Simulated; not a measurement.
# LaIr3B2

The computed numbers are results of PBE, scalar-relativistic (no spin polarisation) in a plane-wave PAW code at 420 eV, 6×6×10 k-mesh, Gaussian smearing of 0.05 eV. The datasets are the program's generated set soft_2.

```
La B Ir
1.0
     5.53901    0.00000    0.00000
    -2.76950    4.79692    0.00000
     0.00000    0.00000    3.18017
La B Ir
1 2 3
Direct
  0.00000 0.00000 0.00000
  0.33333 0.66667 0.00000
  0.66667 0.33333 0.00000
  0.50000 0.00000 0.50000
  0.50000 0.50000 0.50000
  0.00000 0.50000 0.50000
```

The chain of runs began from a cell as deposited in COD, expanded in volume.

The cell has space group P6/mmm (read at 0.01 Å). In it the stress is -0.02, -0.02, -0.03, 0.00, 0.00, 0.00 GPa and the largest force component 0.000 eV/Å. Each change below starts from this cell, without further relaxation. Stress is in GPa, positive in compression, in the order xx, yy, zz, yz, xz, xy; energies are counted from the cell above and are free energies with the smearing's entropy, which match forces and stress in a metal.

Q: One atom was moved along a Cartesian axis, and these forces appeared. Which atom, and about how far?
| atom | Fx (eV/Å) | Fy | Fz |
| --- | --- | --- | --- |
| La1 | 0.000 | -0.513 | 0.000 |
| B2 | 0.000 | 0.064 | 0.000 |
| B3 | 0.000 | 0.043 | 0.000 |
| Ir4 | 0.000 | 0.025 | 0.000 |
| Ir5 | 0.095 | 0.190 | 0.000 |
| Ir6 | -0.095 | 0.190 | 0.000 |

A: Atom 1 (La) is moved by 0.08 Å along y; the energy changes by 20.4 meV per cell.

Q: What happens when atom 6 (Ir) is moved by 0.12 Å along z?

A: The energy changes by 35.5 meV per cell, and the force on it along the shift is -0.619 eV/Å (−F/u = 5.16 eV/Å²). Stress: 0.41, 0.31, 0.62, 0.00, 0.00, 0.09.
```
atom  Fx (eV/Å)      Fy      Fz
 La1      0.000   0.000   0.188
  B2      0.071   0.041   0.301
  B3     -0.071  -0.041   0.301
 Ir4      0.000   0.000  -0.086
 Ir5      0.000   0.000  -0.086
 Ir6      0.000   0.000  -0.619
```
In a harmonic crystal the energy would rise by −½F·u = ½ × 5.16 × 0.12² eV = 37.2 meV, close to the run's value; the rest is anharmonic or numerical.

Q: What stress follows from an engineering strain of -2 % in xx, atoms carried along?

A: 9.52, 2.57, 3.52, 0.00, 0.00, 0.00 GPa; the energy changes by 48.7 meV per cell.
| atom | Fx (eV/Å) | Fy | Fz |
| --- | --- | --- | --- |
| La1 | 0.000 | 0.000 | 0.000 |
| B2 | 0.000 | 0.025 | 0.000 |
| B3 | 0.000 | -0.025 | 0.000 |
| Ir4 | 0.000 | 0.000 | 0.000 |
| Ir5 | 0.000 | 0.000 | 0.000 |
| Ir6 | 0.000 | 0.000 | 0.000 |
The change of the stress over the strain gives a clamped-atom stiffness of about 477 GPa for this component, a secant value that lies under the elastic constant in tension and over it in compression, by several per cent for each per cent of strain.
In a harmonic crystal the energy would rise by V(½Cε² − σ₀ε), with σ₀ the stress of the unstrained cell, = 50.1 meV, which matches.

Q: What stress follows from an engineering strain of 2 % in yz, atoms carried along?

A: 0.06, 0.12, 0.02, -2.24, 0.00, 0.00 GPa; the energy changes by 11.8 meV per cell.
The change of the stress over the strain gives a clamped-atom stiffness of about 112 GPa for this component.
In a harmonic crystal the energy would rise by V(½Cε² − σ₀ε), with σ₀ the stress of the unstrained cell, = 11.8 meV, which matches.

Q: All atoms and the cell are disturbed at random:
```xyz
6
Lattice="5.5124 -0.0221 0.0981 -2.7754 4.9494 -0.0306 0.0563 0.0122 3.1927" Properties=species:S:1:pos:R:3 pbc="T T T"
La   -0.0586    0.0286   -0.0183
B     0.0303    3.2896    0.0598
B     2.7648    1.6688    0.0451
Ir    2.7885   -0.0446    1.6526
Ir    1.3855    2.4298    1.6619
Ir   -1.3520    2.5006    1.5230
```
Give the energy change, the stress and the forces.

A: 194.9 meV per cell; stress -0.82, -10.74, -4.21, -0.83, -3.75, 1.35 GPa.
```
atom  Fx (eV/Å)      Fy      Fz
 La1      0.325  -0.195   0.041
  B2     -0.032   0.208  -0.500
  B3      0.023  -0.164   0.192
 Ir4     -0.013   0.543   0.042
 Ir5      0.334   0.079  -0.051
 Ir6     -0.636  -0.471   0.275
```

Q: All atoms and the cell are disturbed at random:
```
CELL_PARAMETERS angstrom
5.56906 0.06232 -0.00100
-2.73056 4.72771 -0.05225
-0.00057 -0.03497 3.20371
ATOMIC_POSITIONS crystal
La 0.03373 0.97400 0.00848
B 0.36570 0.72949 0.02398
B 0.64438 0.33440 0.00323
Ir 0.47222 0.96894 0.47969
Ir 0.51724 0.51242 0.47800
Ir 0.96673 0.48074 0.50662
```
Give the energy change, the stress and the forces.

A: 1677.2 meV per cell; stress 11.51, 10.10, 15.29, 9.11, -0.33, -5.22 GPa.
```tsv
atom	Fx (eV/Å)	Fy	Fz
La1	-2.620	1.133	-0.268
B2	0.491	-4.180	-3.535
B3	0.968	0.676	-0.311
Ir4	0.732	4.294	3.347
Ir5	-2.098	-1.341	0.643
Ir6	2.527	-0.582	0.125
```

For elements this heavy, spin–orbit coupling would shift levels and gaps; it isn't included here.

Time and hardware: 7 timed runs behind this (PBE single point; inputs of 6 atoms) needed 4.3 to 26 s of wall time each (median 9.8 s), on 4 threads of Arm Neoverse V1. Launch command: `dft run input.yaml --threads 4 --pin off --max-ram 8192MiB --backend cpu --events-out ev --progress --plain --runs-dir out`. The hosts were shared, and the program was a development build.
